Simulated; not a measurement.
Field gradients of ZrO2 from run to run

Cell of run 1: a COD entry, atoms as given.

```cif
data_ZrO2
_symmetry_space_group_name_H-M 'P2_1/c'
_symmetry_Int_Tables_number 14
_cell_length_a 5.2200
_cell_length_b 5.2700
_cell_length_c 5.3800
_cell_angle_alpha 90.000
_cell_angle_beta 99.460
_cell_angle_gamma 90.000
loop_
_atom_site_label
_atom_site_type_symbol
_atom_site_symmetry_multiplicity
_atom_site_Wyckoff_symbol
_atom_site_fract_x
_atom_site_fract_y
_atom_site_fract_z
Zr1 Zr 2 d 0.5000 0.0000 0.5000
Zr3 Zr 2 a 0.0000 0.0000 0.0000
O5 O 4 e 0.2880 0.7500 0.2100
O9 O 4 e 0.2000 0.2200 0.2100
```

One atom of each set is listed.

Relaxed positions (PBE, cell held):

Zr1 (0.5000, 0.0000, 0.5000)
Zr3 (0.0000, 0.0000, 0.0000)
O5 (0.2821, 0.7522, 0.2189)
O9 (0.2180, 0.2487, 0.2796)

All runs are DFT with the program (plane waves and PAW, scalar-relativistic unless spin–orbit coupling is named, Γ-centred meshes, Fermi–Dirac smearing where given) in this cell.

Run 1: PBE, gradients read without the response of the cores, atoms as given; 420 eV, 4×4×4 k-points, smearing 0.02 eV.
Run 2: PBE, gradients read without the response of the cores, atoms relaxed; 420 eV, 4×4×4 k-points, smearing 0.02 eV.
Run 3: r2SCAN, gradients read without the response of the cores, at the relaxed atoms; 500 eV, 4×4×4 k-points, smearing 0.02 eV.
Run 4: PBE with spin–orbit coupling, gradients read without the response of the cores, at the relaxed atoms; 420 eV, 4×4×4 k-points, smearing 0.02 eV.

Task: What does each run give, and what moves the gradients most?

Result: 

```csv
run,Zr1 V_zz (η),Zr3 V_zz (η),O5 V_zz (η),O9 V_zz (η)
1,15.69 (0.56),-52.2 (0.50),-0.60 (0.41),-4.81 (0.31)
2,14.31 (0.17),14.52 (0.19),-1.05 (0.49),-1.06 (0.38)
3,14.54 (0.17),14.76 (0.20),-1.06 (0.56),-1.08 (0.44)
4,14.33 (0.17),14.54 (0.19),-1.05 (0.50),-1.06 (0.38)
```

V_zz in 10²¹ V/m². Against run 1, the gradient tensors on these sites move by at most 46.83 in run 2 (Zr3), 46.75 in run 3 (Zr3), 46.83 in run 4 (Zr3). Taken one at a time, the positions of the atoms (as given or relaxed) move the tensors on these sites by up to 46.83 (largest principal value of the change, on Zr3), the functional (r2SCAN with its higher cutoff) by 0.25 (Zr3), spin–orbit coupling by 0.02. On some sites the largest principal value moves to another axis from run to run, and the sign of V_zz can flip with it. On Zr1 and O9 V_xx and V_yy change places between runs (or their axes turn by over 50°), so η hides a larger change.

The database positions were far from equilibrium, so the relaxed structure may not be the compound's real one. In run 1 the atoms aren't at the calculated equilibrium (largest force 7.4 eV/Å). The cell isn't the equilibrium one in runs 1, 2, 3, 4 (calculated pressure 8, -9, -13, -9 GPa, with larger principal stresses), and the entry's cell may itself be off. Run 1: The database positions are far from the calculated equilibrium, so these values describe the entry as written and may be far from the real compound's.

Run times: 4 timed runs behind this (inputs of 12 atoms) took 6 to 45 s of wall time each, on one thread of AMD EPYC 9R45 (Zen 5). Launch command: `dft run input.yaml --threads 1 --pin off --max-ram 3072MiB --backend cpu --events-out ev --progress --plain --runs-dir out`. The hosts were shared with other jobs. The program was a development build.
